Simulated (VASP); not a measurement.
# VH2 (Fm-3m) in VASP: a series of runs, part 2 of 2

VASP 6.6.1. The steps go on from the part before.

**3. Single point, PBE, collinear spin, typed start**

File INCAR:

```
SYSTEM = VH2
PREC = Accurate
ENCUT = 520
EDIFF = 1E-6
ISMEAR = 0
SIGMA = 0.1
LREAL = .False.
LASPH = .True.
NELM = 150
ALGO = Fast
ISIF = 2
LWAVE = .False.
LCHARG = .True.
ISPIN = 2
MAGMOM = 2 0 0
LORBIT = 11
LMAXMIX = 4
GGA = PE
LELF = .True.
LVHAR = .True.
NBANDS = 18
```

File KPOINTS:

```
regular mesh
0
Gamma
  8 8 8
  0 0 0
```

File POSCAR:

```
VH2
1.0
    0.0000000000      2.1355000000      2.1355000000
    2.1355000000      0.0000000000      2.1355000000
    2.1355000000      2.1355000000      0.0000000000
V H
1 2
Direct
    0.0000000000      0.0000000000      0.0000000000
    0.2500000000      0.2500000000      0.2500000000
    0.7500000000      0.7500000000      0.7500000000
```

Potentials or basis: VASP PAW PBE potentials, release 64 (V_sv, H).

Run with:

```sh
> cat potpaw_PBE.64/V_sv/POTCAR potpaw_PBE.64/H/POTCAR > POTCAR
> mpirun -np 1 vasp_std > vasp.out
```

OUTCAR:

```text
SYSTEM = VH2
   PREC = Accurate
   ENCUT = 520
   EDIFF = 1E-6
   ISMEAR = 0
   LREAL = .False.
   LASPH = .True.
   NELM = 150
   ISIF = 2
   ISPIN = 2
   LORBIT = 11
   GGA = PE

 ion  position               nearest neighbor table
   1  0.000  0.000  0.000-   3 1.85   3 1.85   3 1.85   2 1.85   2 1.85   2 1.85   3 1.85   2 1.85

   2  0.250  0.250  0.250-   1 1.85   1 1.85   1 1.85   1 1.85
   3  0.750  0.750  0.750-   1 1.85   1 1.85   1 1.85   1 1.85

  LATTYP: Found a face centered cubic cell.
 ALAT       =     4.2710000000

  Lattice vectors:

 A1 = (   0.0000000000,   2.1355000000,   2.1355000000)
 A2 = (   2.1355000000,   0.0000000000,   2.1355000000)
 A3 = (   2.1355000000,   2.1355000000,   0.0000000000)

Analysis of symmetry for initial positions (statically):
=====================================================================
 Subroutine PRICEL returns:
 Original cell was already a primitive cell.

[... 1208 lines left out ...]

 [... further k-points ...]

------------------------ aborting loop because EDIFF is reached ----------------------------------------

  FORCE on cell =-STRESS in cart. coord.  units (eV):
  Direction    XX          YY          ZZ          XY          YZ          ZX
  --------------------------------------------------------------------------------------
  -------------------------------------------------------------------------------------
  Total       -0.8139599     -0.8139599     -0.8139599     -0.0000000     -0.0000000      0.0000000
  in kB      -66.9552880    -66.9552880    -66.9552880     -0.0000000     -0.0000000      0.0000000
  external PRESSURE =     -66.9552880 kB  Pullay stress =       0.0000000 kB

 VOLUME and BASIS-vectors are now :
 -----------------------------------------------------------------------------
  energy-cutoff  :      520.00
  volume of cell :       19.48
      direct lattice vectors                 reciprocal lattice vectors
     0.000000000  2.135500000  2.135500000    -0.234137204  0.234137204  0.234137204
     2.135500000  0.000000000  2.135500000     0.234137204 -0.234137204  0.234137204
     2.135500000  2.135500000  0.000000000     0.234137204  0.234137204 -0.234137204

 POSITION                                       TOTAL-FORCE (eV/Angst)
 -----------------------------------------------------------------------------------
      0.00000      0.00000      0.00000        -0.000000     -0.000000     -0.000000
      1.06775      1.06775      1.06775        -0.000000     -0.000000     -0.000000
      3.20325      3.20325      3.20325         0.000000      0.000000      0.000000
 -----------------------------------------------------------------------------------
    total drift:                               -0.000000      0.000000      0.000000

  FREE ENERGIE OF THE ION-ELECTRON SYSTEM (eV)
  ---------------------------------------------------
  free  energy   TOTEN  =       -16.3676470177 eV

  energy  without entropy=      -16.3561472394  energy(sigma->0) =      -16.36189713

 total charge

# of ion       s       p       d       tot
------------------------------------------
    1        2.206   6.211   3.148  11.566
    2        0.573   0.026   0.000   0.599
    3        0.573   0.026   0.000   0.599
--------------------------------------------------
tot          3.352   6.264   3.148  12.764

 magnetization (x)

# of ion       s       p       d       tot
------------------------------------------
    1        0.000   0.000   0.005   0.005
    2       -0.000   0.000   0.000  -0.000
    3       -0.000   0.000   0.000  -0.000
--------------------------------------------------
tot         -0.000   0.000   0.005   0.005
```

stdout:

```text
POSCAR found type information on POSCAR V H
 POSCAR found :  2 types and       3 ions
 scaLAPACK will be used
 LDA part: xc-table for (Slater+PW92), standard interpolation
 POSCAR, INCAR and KPOINTS ok, starting setup
 FFT: planning ... GRIDC
 FFT: planning ... GRID_SOFT
 FFT: planning ... GRID
 WAVECAR not read
 entering main loop
```

Wall time 20 s (1 thread of Intel Xeon Platinum 8488C (Sapphire Rapids), shared host); peak memory 0.15 GiB.

Results:

```yaml
Free_energy: -16.3676 eV
Pressure: -6.7 GPa
Band_gap_on_the_k_mesh: none (metal or under the smearing width)
Net_moment: 0.01 μB per cell
Valence_electrons_inside_the_program's_atomic_spheres: V 11.57; H 0.60
```

Levels at points of the mesh, in eV from the Fermi level:
Spin up:
```
           k point  band 6  band 7  band 8  band 9  band 10  band 11
(0.00, 0.00, 0.00)   -0.95   -0.95   -0.95    0.70     0.70     1.03
(0.50, 0.00, 0.00)   -5.62   -0.83   -0.83    1.43     1.43     4.05
(0.50, 0.50, 0.00)   -5.64   -3.51    1.52    1.54     1.54     6.67
```
Spin down:
| k point | band 6 | band 7 | band 8 | band 9 | band 10 | band 11 |
| --- | --- | --- | --- | --- | --- | --- |
| (0.00, 0.00, 0.00) | -0.95 | -0.95 | -0.95 | 0.70 | 0.70 | 1.03 |
| (0.50, 0.00, 0.00) | -5.62 | -0.83 | -0.83 | 1.43 | 1.43 | 4.05 |
| (0.50, 0.50, 0.00) | -5.64 | -3.50 | 1.52 | 1.54 | 1.54 | 6.68 |
